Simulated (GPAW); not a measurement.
# Cd2SeS (P3m1) in GPAW: reference runs, part 2 of 2

GPAW 26.7.0.

**4. Equation of state, PBE**

Contents of run.py:

```python
from ase import Atoms
from ase.eos import EquationOfState
from ase.io import Trajectory
from ase.units import GPa
from gpaw import GPAW, PW

atoms = Atoms(['Cd', 'Cd', 'Se', 'S'],
              cell=[[4.2976524075, 0.0, 0.0],
                    [-2.1488262038, 3.7218761616, 0.0],
                    [0.0, 0.0, 7.0078730001]],
              scaled_positions=[[0.3333333333, 0.6666666667, 0.009644],
                                [0.0, 0.0, 0.490227],
                                [0.3333333333, 0.6666666667, 0.625746],
                                [0.0, 0.0, 0.122382]],
              pbc=True)

traj = Trajectory('eos.traj', 'w')
volumes, energies = [], []
for x in [0.94, 0.96, 0.98, 1.0, 1.02, 1.04, 1.06]:
    a = atoms.copy()
    a.set_cell(atoms.cell * x**(1 / 3), scale_atoms=True)
    calc = GPAW(mode=PW(600),
                xc='PBE',
                kpts={'size': (7, 7, 4), 'gamma': True},
                occupations={'name': 'fermi-dirac', 'width': 0.05},
                nbands=31,
                convergence={'density': 1e-05, 'energy': 1e-05},
                maxiter=150,
                txt=f'eos-{x:.2f}.txt')
    a.calc = calc
    energies.append(a.get_potential_energy(force_consistent=True))
    volumes.append(a.get_volume())
    p = -a.get_stress()[:3].mean() / GPa
    calc.write(f'eos-{x:.2f}.gpw')
    traj.write(a)
    print(f'{x:.2f} {volumes[-1]:10.4f} A^3 {energies[-1]:14.6f} eV {p:9.3f} GPa', flush=True)

v0, e0, B = EquationOfState(volumes, energies, eos='birchmurnaghan').fit()
print(f'V0 = {v0:.4f} A^3, E0 = {e0:.6f} eV, B0 = {B / GPa:.2f} GPa')
```

Potentials or basis: GPAW PAW data sets (gpaw-data 1.2.1), pw.

Launch:

```sh
OMP_NUM_THREADS=1 python run.py
```

The program printed:

```text
__  _  _
 | _ |_)|_||  |
 |__||  | ||/\| - 26.7.0

Input parameters:
  mode=PW(ecut=600.0),
  convergence={'density': 1e-05, 'energy': 1e-05},
  kpts=MonkhorstPack(size=(7, 7, 4), gamma=True),
  maxiter=150,
  nbands=31,
  occupations=Occupations(name='fermi-dirac', width=0.05),
  xc=XC(name='PBE')

Diagonalizing LCAO Hamiltonian
Converting LCAO to pw mode

         Se

       Cd

       S Cd

Atoms  # Å, Bohr magnetons
|   | symbol |         x |        y |        z |    initial magnetic moments |
|---|--------|-----------|----------|----------|-----------------------------|
| 0 |     Cd | -0.000000 | 2.430599 | 0.066204 | ( 0.0000,  0.0000,  0.0000) |
| 1 |     Cd |  0.000000 | 0.000000 | 3.365318 | ( 0.0000,  0.0000,  0.0000) |
| 2 |     Se | -0.000000 | 2.430599 | 4.295631 | ( 0.0000,  0.0000,  0.0000) |
| 3 |      S |  0.000000 | 0.000000 | 0.840130 | ( 0.0000,  0.0000,  0.0000) |

Unit cell  # Å
| periodic |         x |        y |        z |  lengths |     angles |
|----------|-----------|----------|----------|----------|------------|
|      yes |  4.209921 | 0.000000 | 0.000000 | 4.209921 |  90.000000 |
|      yes | -2.104960 | 3.645898 | 0.000000 | 4.209921 |  90.000000 |
|      yes |  0.000000 | 0.000000 | 6.864815 | 6.864815 | 120.000000 |

Number of symmetries: 6
Symmetry operations  # r_c * U_cc + t_c -> r_c
|   | kind |            matrix            |
|---|------|------------------------------|
[... 145 lines left out ...]

occupation numbers:
  Fermi-Dirac:
    width: 0.0500  # eV

poisson solver:
  ecut: 4800.0  # eV

xc functional:
  name: PBE with 2 nearest neighbor stencil

convergence criteria:
- Maximum integral of absolute [dens]ity change: 1e-05 electrons / valence electron
- Maximum [total energy] change in last 3 cyles: 1e-05 eV / valence electron
- Maximum integral of absolute [eigenst]ate change: 4e-08 eV^2 / valence electron
maximum number of iterations: 150

SCF iterations
|iter     | |      energy | eigst |  dens |
|---------|-|-------------|-------|-------|
|iter:   1| |  -12.821639 | -0.47 |       |
|iter:   2| |  -12.632664 | -2.27 | -1.15 |
|iter:   3| |  -11.964756 | -1.44 | -1.19 |
|iter:   4| |  -11.961264 | -3.25 | -1.75 |
|iter:   5| |  -11.960455 | -3.67 | -2.19 |
|iter:   6| |  -11.960514 | -5.03 | -2.87 |
|iter:   7| |  -11.960519c| -6.27 | -3.44 |
|iter:   8| |  -11.960522c| -7.00 | -3.72 |
|iter:   9| |  -11.960522c| -7.67c| -4.87 |
|iter:  10| |  -11.960522c| -7.92c| -5.17c|

Converged in 10 steps
Energy contributions relative to reference atoms: (reference = -381307.388701)

Energy contributions:
  Kinetic:          40.440004
  Coulomb:         -36.400782
  Zero:              0.196722
  External:          0.000000
  Xc:              -16.196463
  Entropy:          -0.000005
  Spinorbit:         0.000000
  ----------------------------
  Free energy:     -11.960524
  Extrapolated:    -11.960522

dipole moment: (-16.300386, -22.153382, -24.133624)  # |e|*Ang

Fermi level: 4.195
Eigenvalues  # (at kpt = [0.000, 0.000, 0.000])
| band index |      eig [eV] | occ [0-2] |
|------------|---------------|-----------|
|          0 |        -8.855 |     2.000 |
|        ... |               |           |
|         10 |        -3.652 |     2.000 |
|         11 |        -3.359 |     2.000 |
|         12 |        -0.761 |     2.000 |
|         13 |         2.798 |     2.000 |
|         14 |         2.798 |     2.000 |
|         15 |         3.588 |     2.000 |
[... 8 lines left out ...]
|         24 |        10.939 |     0.000 |
|         25 |        11.366 |     0.000 |
|        ... |               |           |
|         30 |        15.029 |     0.000 |

Gap: 0.810 eV
Transition (v -> c):
  (s=0, k=0, n=17, [0.00, 0.00, 0.00]) -> (s=0, k=0, n=18, [0.00, 0.00, 0.00])
No difference between direct/indirect transitions

Stress tensor  # eV/Ang^3
|         x |         y |         z |
|-----------|-----------|-----------|
| -0.017728 | -0.000000 |  0.000000 |
| -0.000000 | -0.017728 |  0.000000 |
|  0.000000 |  0.000000 | -0.018078 |

# Writing to eos-0.94.gpw (mode='')
```

What came out:

```yaml
Equilibrium_volume: 27.75 Å³/atom
Bulk_modulus_at_fixed_shape_and_positions: 49 GPa
Pressure_derivative_of_the_bulk_modulus: 4.7
```

Energy against volume, from the lowest point:
| volume (Å³/atom) | energy (meV/atom) |
| --- | --- |
| 26.342 | 11.63 |
| 26.902 | 3.76 |
| 27.463 | 0.04 |
| 28.023 | 0.00 |
| 28.584 | 3.26 |
| 29.144 | 9.44 |
| 29.705 | 18.25 |

Caveat: the cell was scaled at fixed shape and fractional positions, which overstates the stiffness of a crystal with free parameters, most of all of layers and chains.

**5. Summary**

```csv
task,cell,gap on the mesh (eV),pressure (GPa),largest force (eV/Å)
single point,as given,0.67,-0.5,0.04
single point,"atoms moved at random, drawn with an rms of 0.05 Å",0.68,-0.4,0.43
equation of state,as given,-,-,-
```

Alike in all rows: level PBE; potentials or basis GPAW PAW data sets (gpaw-data 1.2.1), pw; no spin polarisation; k mesh 7 × 7 × 4; cutoff (eV) 600; smearing fermi-dirac 0.05 eV.

Caveats: the cell was scaled at fixed shape and fractional positions, which overstates the stiffness of a crystal with free parameters, most of all of layers and chains (some runs).

Absolute energies hang on the potentials; compare differences alone.
